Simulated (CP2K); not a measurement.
Runs of CP2K 2026.2 on NbTe2. It takes space group P-3m1 (No. 164, trigonal). Conventional cell: a = 3.720 Å, b = 3.720 Å, c = 7.148 Å, α = 90.00°, β = 90.00°, γ = 120.00°. Around Te (site symmetry 3m) lie 3 Nb at 2.81 Å. Around Nb (site symmetry -3m) lie 6 Te at 2.81 Å. Measurements of this composition are mostly on another form, of space group No. 12.

```csv
task,level,potentials or basis,cell,k mesh,smearing,EPS_DEFAULT,NGRIDS,EXTRAPOLATION,optimiser,most steps,gap on the mesh (eV),pressure (GPa),largest force (eV/Å)
relaxation of cell and atoms,LDA,"GTH_POTENTIALS Te GTH-PADE-q6, Nb GTH-PADE-q13; TZVP-MOLOPT-PBE-GTH basis",relaxed,6 × 6 × 3,fermi-dirac 0.01 eV,1.0E-10,4,USE_PREV_P,BFGS,40,none,0.0,0.08
band structure,r2SCAN,"POTENTIAL_UZH Te GTH-SCAN-q6, Nb GTH-SCAN-q13; TZVP-MOLOPT-SCAN-GTH basis",as given,8 × 8 × 4,fermi-dirac 0.0259 eV,1.0E-9,5,-,-,-,none,-0.2,(b)
band structure,LDA,"GTH_POTENTIALS Te GTH-PADE-q6, Nb GTH-PADE-q13; TZVP-MOLOPT-PBE-GTH basis",as given,8 × 8 × 4,fermi-dirac 0.05 eV,1.0E-10,4,-,-,-,none,(a),0.22
relaxation of cell and atoms,LDA,"GTH_POTENTIALS Te GTH-PADE-q6, Nb GTH-PADE-q13; TZVP-MOLOPT-PBE-GTH basis",relaxed,6 × 6 × 3,fermi-dirac 0.05 eV,1.0E-10,4,USE_PREV_P,BFGS,40,none,0.0,0.07
band structure,TASK,"POTENTIAL_UZH Te GTH-SCAN-q6, Nb GTH-SCAN-q13; TZVP-MOLOPT-SCAN-GTH basis",as given,8 × 8 × 4,fermi-dirac 0.1 eV,1.0E-9,4,-,-,-,none,3.4,0.27
```

Alike in all rows: no spin polarisation.

Question: Estimate the missing entries.

Answer: (a) -4.4; (b) 0.04.

Caveats: the basis of atomic orbitals isn't converged, which shifts pressures, moduli and gaps; more than 0.5 GPa of stress was left at the end, so the final cell isn't listed (some runs); the potentials were made for another functional, which shifts forces and pressure (some runs).

A k mesh can miss the band edges, and the runs leave out spin-orbit coupling on Nb, Te.

A gap of «none» marks a metal or a gap under the smearing width.

Not every run made on this cell is shown here.

Wall times with 3 atoms in the input: LDA band structure, 46 s; r2SCAN band structure, 74 s; TASK band structure, 80 s; LDA cell relaxation (2 runs), 4.8 to 8.3 min each. They ran on one thread of various Arm Neoverse and Intel Xeon processors. Launch command of the longest: `OMP_NUM_THREADS=1 cp2k.psmp -i nbte2_vcrelax.inp -o nbte2_vcrelax.out`. The times give a sense of scale, and aren't a controlled comparison. The hosts were shared with other jobs, which can slow a run.
